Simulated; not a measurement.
The system is TiAu.

```xyz
4
Lattice="4.6151 0.0000 0.0000 0.0000 2.9552 0.0000 0.0000 0.0000 4.9475" Properties=species:S:1:pos:R:3 pbc="T T T"
Au    3.4613    1.4776    3.3440
Au    1.1538    1.4776    1.6035
Ti    3.4613    0.0000    0.8896
Ti    1.1538    0.0000    4.0579
```

The cell is a database's computed one.

| Property | Result |
| --- | --- |
| Program | unnamed code |
| Task | relaxation of cell and atoms |
| Functional | BLYP |
| Dispersion | D3(BJ) |
| Potentials or basis | built-in PAW |
| Cutoff | 420 eV (not typed: the program's choice for these potentials) |
| k mesh | 6 × 9 × 6 |
| Occupations | fermi-dirac, width 0.05 eV |
| Spin | no spin polarisation |

At the start: volume 16.87 Å³/atom.

How do energy, volume and symmetry change on relaxing?

It ends after 6 steps and the volume is 16.06 Å³/atom (-4.8 %); space group Pmma (No. 51, to 0.05 Å).

Step by step:
```csv
step,energy change (eV),largest force (eV/Å),volume (Å³)
1,0.0000,0.3411,67.48
2,-0.1026,0.0280,64.84
3,-0.1074,0.0126,64.06
4,-0.1077,0.0085,64.25
5,-0.1077,0.0017,64.24
6,-0.1066,0.0016,64.24
```

Final structure:
```xyz
4
Lattice="4.6088 0.0000 0.0000 0.0000 2.8512 0.0000 0.0000 0.0000 4.8884" Properties=species:S:1:pos:R:3 pbc="T T T"
Au    3.4566    1.4256    3.3429
Au    1.1522    1.4256    1.5455
Ti    3.4566    0.0000    0.9052
Ti    1.1522    0.0000    3.9832
```

Caveat: the plane-wave basis is chosen anew once the cell has moved, so the energies of steps on either side of that aren't comparable; the PAW data sets come from PBE, with cores solved anew for the run's functional, which leaves a small shift of forces and pressure.

The BLYP+D3(BJ) cell relaxation behind this (4 atoms in its input) took 30 s on 2 threads of Intel Xeon Platinum 8259CL (Skylake/Cascade Lake), with a peak memory of 0.52 GiB. The command was `dft run input.yaml --threads 2 --pin off --max-ram 5632MiB --backend cpu --events-out ev --progress --plain --runs-dir out`. The host was shared, and the program was a development build.
